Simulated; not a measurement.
A run of the program is set up as follows.

File input.yaml:

```yaml
crystal:
  lattice:
    - [3.701, 0.0, 0.0]
    - [0.0, 3.701, 0.0]
    - [0.0, 0.0, 3.701]
  atoms:
    - { symbol: Ga, position: [0.0, 0.0, 0.0] }
    - { symbol: Fe, position: [0.5, 0.5, 0.0], spin: 3.0 }
    - { symbol: Fe, position: [0.5, 0.0, 0.5], spin: 3.0 }
    - { symbol: Fe, position: [0.0, 0.5, 0.5], spin: 3.0 }
hamiltonian:
  xc: pbe
  pseudopotentials: { kind: paw }
magnetization:
  spin_polarized: true
kpoints:
  mp_grid: { grid: [7, 7, 7] }
scf:
  occupations: { method: fermi_dirac, width: 0.05 }
output:
  forces: true
  stress: true
  eigenvalues: true
```

Potentials or basis: built-in PAW.

Run with:

```bash
$ dft run input.yaml --threads 2 --pin off --max-ram 5120MiB --backend cpu --events-out ev --progress --plain --runs-dir out
```

**Question.** Estimate the absolute moment.

**Answer.** 7.63 μB per cell.

**Question.** Estimate the band gap on the k mesh.

**Answer.** None (metal or under the smearing width).

**Question.** What does it give for the pressure?

**Answer.** -5.9 GPa.

**Question.** What does it give for the site moments?

**Answer.** Ga -0.12; Fe +2.43 μB.

Timing: the PBE single point behind this (4 atoms in its input) took 3.7 s of wall time on 2 threads of Arm Neoverse V2, with a peak memory of 0.41 GiB. The host was shared with other jobs. The program was a development build.
